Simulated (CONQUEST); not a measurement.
# InP (F-43m) in CONQUEST: equation of state

How stiff is InP in PBEsol, and what volume does it want? The cell is scaled to several volumes.

All numbers are computed with CONQUEST 1.3; they aren't measurements. Logs are shortened: lines on timing, memory, paths and dates and some standing lists are left out, and cuts for length are marked.

**What was measured.**

A printed reference work, data compilation reports, for a bulk crystal of InP: bulk modulus 71 GPa.

The results are compared with them further down.

## (1) Starting point

The structure is cubic, space group F-43m (No. 216). The conventional cell has a = 5.861 Å, b = 5.861 Å, c = 5.861 Å, α = 90.00°, β = 90.00°, γ = 90.00°. Around In (site symmetry -43m) lie 4 P at 2.54 Å. P (site symmetry -43m) is surrounded by 4 In at 2.54 Å.

## (2) Equation of state, PBEsol, 23.66 Å³/atom (volume scaled by 0.94)

Contents of Conquest_input:

```
IO.Title InP
IO.Coordinates coords.dat
IO.FractionalAtomicCoords T
IO.Iprint 2
IO.Iprint_init 1
General.NumberOfSpecies 2
General.PseudopotentialType hamann
AtomMove.TypeOfRun static
AtomMove.FullStress T
Grid.PointsAlongX 40
Grid.PointsAlongY 40
Grid.PointsAlongZ 60
DM.SolutionMethod diagon
Diag.MPMesh T
Diag.GammaCentred T
Diag.MPMeshX 7
Diag.MPMeshY 7
Diag.MPMeshZ 5
Diag.kT 0.00183747
minE.SCTolerance 1e-6
SC.MaxIters 100
IO.AtomChargeOutput T
%block ChemicalSpeciesLabel
1 114.820 In
2 30.970 P
%endblock
```

Contents of coords.dat:

```
    7.6718165351     0.0000000000     0.0000000000
    0.0000000000     7.6718165351     0.0000000000
    0.0000000000     0.0000000000    10.8495869907
4
  0.0000000000   0.0000000000   0.0000000000 1 T T T
  0.5000000000   0.5000000000   0.5000000000 1 T T T
  0.0000000000   0.5000000000   0.2500000000 2 T T T
  0.5000000000   0.0000000000   0.7500000000 2 T T T
```

Potentials or basis: PseudoDojo NC PBEsol, DZP, grid of 40 × 40 × 60 points.

Started as:

```bash
> OMP_NUM_THREADS=1 Conquest
```

Output:

```text
Simulation cell dimensions:     7.6718 a0 x     7.6718 a0 x    10.8496 a0

      Atomic coordinates (a0)
         Atom         X         Y         Z  Species
            1    0.0000    0.0000    0.0000        1
            2    3.8359    3.8359    5.4248        1
            3    0.0000    3.8359    2.7124        2
            4    3.8359    0.0000    8.1372        2

         Monkhorst-Pack mesh:   7 x   7 x   5 gamma-centred
        This calculation includes non-local pseudopotentials,
         with a maximum core radius of      8.31263461

    Job title: InP
    Job to be run: static calculation

[... 5 lines left out ...]
      Using Fermi-Dirac smearing

    Integration grid size:     40 x   40 x   60

    Integration grid spacing:  0.192 a0 x 0.192 a0 x 0.181 a0

    Number of species:  2
    --------------------------------------------------------
    |   #  mass (au)  Charge (e)  SF Rad (a0)  NSF  Label  |
    --------------------------------------------------------
    |   1    114.820      13.000        8.631   18  In     |
    |   2     30.970       5.000        7.096   13  P      |
    --------------------------------------------------------
          SCF tolerance:                 0.00000100
          SCF iterations:               100

    LibXC version:  6. 2. 2
    Using the GGA functional Perdew, Burke & Ernzerhof SOL
    Using the GGA functional Perdew, Burke & Ernzerhof SOL

           radial cut-off to be used is taken to be max PAO cut-off radius for this species:    8.312635

           greatest ang. mom. for making density from PAOs:  2

           radial cut-off to be used is taken to be max PAO cut-off radius for this species:    6.725484

           greatest ang. mom. for making density from PAOs:  2
    Minimum blocs/proc is     1500. Maximum blocs/proc is     1500
    set_atom_dens: In set_atomic_density, electrons :      36.000000000000
 matrix_size & matrix_size_padH =           62          62

    Screened ion int: energy:    -110.852071568950 Ha

    new_SC_potl: Starting.  Tolerance:  0.10000E-05

    PulayMixSC: Starting Pulay mixing, A_up =  0.500 A_dn =  0.500
    PulayMixSC: Spin non-polarised calculation.
          Harris-Foulkes Energy            :      -146.465620649558559 Ha
          (TS=0 as O(N) or entropic contribution is negligible)
          DFT Total Energy                 :      -146.391276166620457 Ha
          Total number of electrons        :        36.000000000000064
    PulayMixSC: Pulay iteration     1 residual:              0.29815E-02
          Harris-Foulkes Energy            :      -146.431560588804984 Ha
          GroundState Energy (E-(1/2)TS)   :      -146.431560596598928 Ha
          Free Energy (E-TS)               :      -146.431560604392871 Ha
          DFT Total Energy                 :      -146.430260096780273 Ha
          Total number of electrons        :        36.000029650988033
    PulayMixSC: Pulay iteration     2 residual:              0.94626E-03
          Harris-Foulkes Energy            :      -146.430857077891517 Ha
          (TS=0 as O(N) or entropic contribution is negligible)
          DFT Total Energy                 :      -146.430761361799625 Ha
          Total number of electrons        :        36.000045561985075
    PulayMixSC: Pulay iteration     3 residual:              0.42979E-03
          Harris-Foulkes Energy            :      -146.430774613964559 Ha
          (TS=0 as O(N) or entropic contribution is negligible)
          DFT Total Energy                 :      -146.430772801462894 Ha
          Total number of electrons        :        36.000060319801342
    PulayMixSC: Pulay iteration     4 residual:              0.37275E-04
          Harris-Foulkes Energy            :      -146.430773534302915 Ha
          (TS=0 as O(N) or entropic contribution is negligible)
          DFT Total Energy                 :      -146.430773521663241 Ha
          Total number of electrons        :        36.000061215491520
    PulayMixSC: Pulay iteration     5 residual:              0.51115E-05
          Harris-Foulkes Energy            :      -146.430773532268717 Ha
          (TS=0 as O(N) or entropic contribution is negligible)
          DFT Total Energy                 :      -146.430773529758056 Ha
          Total number of electrons        :        36.000061303818477
    PulayMixSC: Pulay iteration     6 residual:              0.92933E-06
    PulayMixSC: Reached SCF tolerance of  0.92933E-06 after      6 iterations
      | Number of electrons      =        36.000061
      |* band energy as 2Tr[K.H] =       -20.197041842789734 Ha
      |  screened ion-ion energy =      -110.852071568949555 Ha
      |  Ha correction           =         0.806713450103304 Ha
      |  XC correction           =       -16.188384297534061 Ha
      |* Harris-Foulkes energy   =      -146.430773532268717 Ha
      |* DFT total energy        =      -146.430773529758056 Ha
      |  estimated accuracy      =        -0.000000002510660 Ha

    force: Forces on atoms (Ha/a0)
    force:  Atom   X              Y              Z
    force:     1  -0.0000000000  -0.0000000000   0.0000000000
    force:     2  -0.0000000000  -0.0000000000  -0.0000000000
    force:     3  -0.0000000000   0.0000000000   0.0000000000
    force:     4  -0.0000000000   0.0000000000   0.0000000000

    force: Maximum force :        0.00000000(Ha/a0) on atom         2 in z direction
    force: Force Residual:        0.00000000 Ha/a0
    force: Total stress:         -6.39684963     0.00000000    -0.00000000 GPa
                             0.00000000    -6.39684963     0.00000000
                             0.00000000     0.00000000    -6.45566904
    force: Average pressure:      6.41645610 GPa

    force: Finished force
    get_E_and_F: Change in energy during last step of electronic optimisation:  0.20342E-08

    BIBLIOGRAPHY: Please consider citing the following references in the conquest.bib file

    CONQUEST:         Bowler2002pt, Miyazaki2004, Nakata2020
    Basis:            Bowler2019
    DM:               Bowler:2006xr
    Pseudopotentials: Hamann2013, Bowler2019
    XC references from LibXC:
```

Wall time 46 s (1 thread of AMD EPYC 9R45 (Zen 5), shared host); peak memory 0.81 GiB.

What came out:

* Free energy: -3984.5843 eV
* Pressure: 6.4 GPa
* Band gap on the k mesh: 1.04 eV
* Mulliken charges: In +0.99; P -0.99 e

Caveat: Mulliken charges move with the basis; spin-orbit coupling is left out, which moves the levels of the heavy elements; an odd mesh through Γ misses points on the zone boundary, where band edges often lie; the basis of atomic orbitals isn't converged, which shifts pressures, moduli and gaps.

## (3) Equation of state, PBEsol, 24.16 Å³/atom (volume scaled by 0.96)

Conquest_input is that of step 2.

Contents of coords.dat:

```
    7.7258451921     0.0000000000     0.0000000000
    0.0000000000     7.7258451921     0.0000000000
    0.0000000000     0.0000000000    10.9259950504
4
  0.0000000000   0.0000000000   0.0000000000 1 T T T
  0.5000000000   0.5000000000   0.5000000000 1 T T T
  0.0000000000   0.5000000000   0.2500000000 2 T T T
  0.5000000000   0.0000000000   0.7500000000 2 T T T
```

Potentials or basis: PseudoDojo NC PBEsol, DZP, grid of 40 × 40 × 60 points.

Started as:

```bash
> OMP_NUM_THREADS=1 Conquest
```

Wall time 50 s (1 thread of AMD EPYC 9R45 (Zen 5), shared host); peak memory 0.79 GiB.

It converged, with:

| Property | Result |
| --- | --- |
| Free energy | -3984.6524 eV |
| Pressure | 4.5 GPa |
| Band gap on the k mesh | 0.91 eV |
| Mulliken charges | In +0.97; P -0.97 e |

Caveat: Mulliken charges move with the basis; spin-orbit coupling is left out, which moves the levels of the heavy elements; an odd mesh through Γ misses points on the zone boundary, where band edges often lie; the basis of atomic orbitals isn't converged, which shifts pressures, moduli and gaps.

## (4) Equation of state, PBEsol, 24.66 Å³/atom (volume scaled by 0.98)

Conquest_input is that of step 3.

Contents of coords.dat:

```
    7.7791285669     0.0000000000     0.0000000000
    0.0000000000     7.7791285669     0.0000000000
    0.0000000000     0.0000000000    11.0013491215
4
  0.0000000000   0.0000000000   0.0000000000 1 T T T
  0.5000000000   0.5000000000   0.5000000000 1 T T T
  0.0000000000   0.5000000000   0.2500000000 2 T T T
  0.5000000000   0.0000000000   0.7500000000 2 T T T
```

Started as:

```bash
> OMP_NUM_THREADS=1 Conquest
```

It took 46 s on 1 thread of AMD EPYC 9R45 (Zen 5), shared host; peak memory 0.76 GiB.

Results (log left out):

```yaml
Free_energy: -3984.6978 eV
Pressure: 2.8 GPa
Band_gap_on_the_k_mesh: 0.78 eV
Mulliken_charges: In +0.95; P -0.95 e
```

Caveat: Mulliken charges move with the basis; spin-orbit coupling is left out, which moves the levels of the heavy elements; an odd mesh through Γ misses points on the zone boundary, where band edges often lie; the basis of atomic orbitals isn't converged, which shifts pressures, moduli and gaps; the run breaks the cell's symmetry a little.

## (5) Equation of state, PBEsol, 25.17 Å³/atom

Conquest_input is that of step 4.

Contents of coords.dat:

```
    7.8316918409     0.0000000000     0.0000000000
    0.0000000000     7.8316918409     0.0000000000
    0.0000000000     0.0000000000    11.0756848164
4
  0.0000000000   0.0000000000   0.0000000000 1 T T T
  0.5000000000   0.5000000000   0.5000000000 1 T T T
  0.0000000000   0.5000000000   0.2500000000 2 T T T
  0.5000000000   0.0000000000   0.7500000000 2 T T T
```

Started as:

```bash
> OMP_NUM_THREADS=1 Conquest
```

It took 46 s on 1 thread of AMD EPYC 9R45 (Zen 5), shared host; peak memory 0.76 GiB.

The run converged. Its results:

```
Free energy            : -3984.7229 eV
Pressure               : 1.2 GPa
Band gap on the k mesh : 0.66 eV
Mulliken charges       : In +0.92; P -0.92 e
```

Caveat: Mulliken charges move with the basis; spin-orbit coupling is left out, which moves the levels of the heavy elements; an odd mesh through Γ misses points on the zone boundary, where band edges often lie; the basis of atomic orbitals isn't converged, which shifts pressures, moduli and gaps.

## (6) Equation of state, PBEsol, 25.67 Å³/atom (volume scaled by 1.02)

Conquest_input is that of step 5.

Contents of coords.dat:

```
    7.8835588613     0.0000000000     0.0000000000
    0.0000000000     7.8835588613     0.0000000000
    0.0000000000     0.0000000000    11.1490358601
4
  0.0000000000   0.0000000000   0.0000000000 1 T T T
  0.5000000000   0.5000000000   0.5000000000 1 T T T
  0.0000000000   0.5000000000   0.2500000000 2 T T T
  0.5000000000   0.0000000000   0.7500000000 2 T T T
```

Potentials or basis: PseudoDojo NC PBEsol, DZP, grid of 40 × 40 × 60 points.

Started as:

```bash
> OMP_NUM_THREADS=1 Conquest
```

It took 45 s on 1 thread of AMD EPYC 9R45 (Zen 5), shared host; peak memory 0.76 GiB.

It converged, with:

* Free energy: -3984.7294 eV
* Pressure: -0.2 GPa
* Band gap on the k mesh: 0.55 eV
* Mulliken charges: In +0.90; P -0.90 e

Caveat: Mulliken charges move with the basis; spin-orbit coupling is left out, which moves the levels of the heavy elements; an odd mesh through Γ misses points on the zone boundary, where band edges often lie; the basis of atomic orbitals isn't converged, which shifts pressures, moduli and gaps.

## (7) Equation of state, PBEsol, 26.17 Å³/atom (volume scaled by 1.04)

Conquest_input is that of step 6.

Contents of coords.dat:

```
    7.9347522365     0.0000000000     0.0000000000
    0.0000000000     7.9347522365     0.0000000000
    0.0000000000     0.0000000000    11.2214342255
4
  0.0000000000   0.0000000000   0.0000000000 1 T T T
  0.5000000000   0.5000000000   0.5000000000 1 T T T
  0.0000000000   0.5000000000   0.2500000000 2 T T T
  0.5000000000   0.0000000000   0.7500000000 2 T T T
```

Started as:

```bash
> OMP_NUM_THREADS=1 Conquest
```

Wall time 43 s (1 thread of AMD EPYC 9R45 (Zen 5), shared host); peak memory 0.71 GiB.

Results (log left out):

| Property | Result |
| --- | --- |
| Free energy | -3984.7191 eV |
| Pressure | -1.5 GPa |
| Band gap on the k mesh | 0.43 eV |
| Mulliken charges | In +0.88; P -0.88 e |

Caveat: Mulliken charges move with the basis; spin-orbit coupling is left out, which moves the levels of the heavy elements; an odd mesh through Γ misses points on the zone boundary, where band edges often lie; the basis of atomic orbitals isn't converged, which shifts pressures, moduli and gaps.

## (8) Equation of state, PBEsol, 26.68 Å³/atom (volume scaled by 1.06)

Conquest_input is that of step 7.

Contents of coords.dat:

```
    7.9852934222     0.0000000000     0.0000000000
    0.0000000000     7.9852934222     0.0000000000
    0.0000000000     0.0000000000    11.2929102559
4
  0.0000000000   0.0000000000   0.0000000000 1 T T T
  0.5000000000   0.5000000000   0.5000000000 1 T T T
  0.0000000000   0.5000000000   0.2500000000 2 T T T
  0.5000000000   0.0000000000   0.7500000000 2 T T T
```

Started as:

```bash
> OMP_NUM_THREADS=1 Conquest
```

Wall time 42 s (1 thread of AMD EPYC 9R45 (Zen 5), shared host); peak memory 0.71 GiB.

Results (log left out):

```yaml
Free_energy: -3984.6939 eV
Pressure: -2.5 GPa
Band_gap_on_the_k_mesh: 0.32 eV
Mulliken_charges: In +0.86; P -0.86 e
```

Caveat: Mulliken charges move with the basis; spin-orbit coupling is left out, which moves the levels of the heavy elements; an odd mesh through Γ misses points on the zone boundary, where band edges often lie; the basis of atomic orbitals isn't converged, which shifts pressures, moduli and gaps.

## (9) Equation of state, PBEsol

Potentials or basis: PseudoDojo NC PBEsol, DZP, grid of 40 × 40 × 60 points.

This step only gathers the single runs of the series.

Results:

- Equilibrium volume: 25.61 Å³/atom
- Bulk modulus: 68 GPa
- Pressure derivative of the bulk modulus: 4.1

Energy against volume, from the lowest point:
| volume (Å³/atom) | energy (meV/atom) |
| --- | --- |
| 23.657 | 36.26 |
| 24.160 | 19.24 |
| 24.663 | 7.90 |
| 25.167 | 1.63 |
| 25.670 | 0.00 |
| 26.173 | 2.56 |
| 26.677 | 8.86 |

Caveat: the DZP basis gives volumes some 2 % larger than converged bases do, and moduli off by several per cent; the basis of atomic orbitals isn't converged, which shifts pressures, moduli and gaps.

## (10) Against experiment

Step 9. A measured bulk modulus of InP is 71 GPa (a printed reference work, data compilation); the calculated 68 GPa misses it by -3.7 %. The fit is for a static lattice scaled at fixed shape and fixed fractional positions.
